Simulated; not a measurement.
A plane-wave DFT run (scalar-relativistic PAW potentials unless the input names others): input and command.

```yaml
crystal:
  lattice:
    - [-2.3417118657, 2.3417118657, 8.2729098345]
    - [2.3417118657, -2.3417118657, 8.2729098345]
    - [2.3417118657, 2.3417118657, -8.2729098345]
  atoms:
    - { symbol: Ca, position: [0.6699449742, 0.6699449742, 0.0] }
    - { symbol: Ca, position: [0.3196881471, 0.3196881471, 0.0] }
    - { symbol: Ca, position: [0.4948167676, -0.0051832324, 0.5] }
    - { symbol: Ca, position: [-0.0051832324, 0.4948167676, 0.5] }
    - { symbol: Sb, position: [0.1310329879, 0.1310329879, 0.0] }
    - { symbol: Sb, position: [0.8586003559, 0.8586003559, 0.0] }
basis:
  ecutwfc: 420
kpoints:
  mp_grid: { grid: [10, 10, 10], kspacing: 0.3 }
hamiltonian:
  xc: pbe
  dispersion: d3bj
scf:
  occupations: { method: gaussian, width: 0.1 }
  max_iter: 80
output:
  forces: true
  eigenvalues: true
  stress: true
```

```bash
dft run input.yaml --threads 1 --pin off --max-ram 2560MiB --backend cpu --events-out ev --progress --plain --runs-dir out
```

Problem. Will this input run?

Solution. The program refuses it, because of a mesh typed together with a spacing (kpoints.mp_grid.kspacing: not typed → 0.3). Without that key it is accepted.

Abridged log:
```
Error: invalid value for `kpoints.mp_grid.kspacing`: mutually exclusive with `grid` — set one or the other
```